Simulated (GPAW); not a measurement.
A run of GPAW 26.7.0 is set up as follows.

Contents of run.py:

```python
from ase.dft.bandgap import bandgap
from ase.io import read, write
from ase.units import GPa
from gpaw import GPAW, PW, setup_paths

setup_paths.insert(0, '.')

atoms = read('MnPt.xyz')
atoms.set_initial_magnetic_moments([0.0, 4.0])

calc = GPAW(mode=PW(600),
            xc='BLYP',
            kpts={'size': (9, 9, 7), 'gamma': True},
            occupations={'name': 'fermi-dirac', 'width': 0.05},
            nbands=29,
            convergence={'density': 1e-05, 'energy': 1e-05},
            eigensolver='davidson',
            maxiter=150,
            txt='gpaw.txt')
atoms.calc = calc
energy = atoms.get_potential_energy()
forces = atoms.get_forces()
stress = atoms.get_stress()
calc.write('gs.gpw')
write('result.traj', atoms)
print(f'Energy: {energy:.6f} eV')
print('Forces (eV/A):')
print(forces.round(4))
print('Stress (GPa):', (stress / GPa).round(3))
print('Moments:', calc.get_magnetic_moments().round(3))
print('Fermi level:', round(calc.get_fermi_level(), 4), 'eV')
print(f'Gap: {bandgap(calc)[0]:.4f} eV, direct: {bandgap(calc, direct=True)[0]:.4f} eV')

path = atoms.cell.bandpath('GXMGZRAZ,XR,MA', npoints=100, eps=1e-4)
bs_calc = calc.fixed_density(kpts=path, symmetry='off', nbands=40,
                             convergence={'bands': 'CBM+6.0', 'eigenstates': 1e-6}, txt='bands.txt')
bs = bs_calc.band_structure()
bs.write('bs.json')
print(f'Gap on the path: {bandgap(bs_calc)[0]:.4f} eV')
```

MnPt.xyz

```xyz
2
Lattice="2.8300000000 0.0000000000 0.0000000000 0.0000000000 2.8300000000 0.0000000000 0.0000000000 0.0000000000 3.6600000000" Properties=species:S:1:pos:R:3 pbc="T T T"
Pt     1.4150000000      1.4150000000      1.8300000000
Mn     0.0000000000      0.0000000000      0.0000000000
```

Potentials or basis: PAW data sets generated in the run's folder for this functional, pw.

The run is started by

```bash
$ gpaw-setup -f BLYP Mn Pt
$ OMP_NUM_THREADS=1 python run.py
```

**Question.** Estimate the pressure.

**Answer.** 12.5 GPa.

**Question.** Estimate the net moment.

**Answer.** 4.03 μB per cell.

**Question.** Estimate the site moments.

**Answer.** Pt +0.35; Mn +3.53 μB.

Stress tensor (GPa, compression positive):
```
13.82  0.00  0.00
 0.00 13.82  0.00
 0.00  0.00  9.90
```

Caveat: spin-orbit coupling is left out, which moves the levels of the heavy elements.

Time and hardware: the BLYP band structure behind this (2 atoms in its input) needed 1.9 min of wall time on one thread of Arm Neoverse V1. The host was shared with other jobs, which can slow a run.
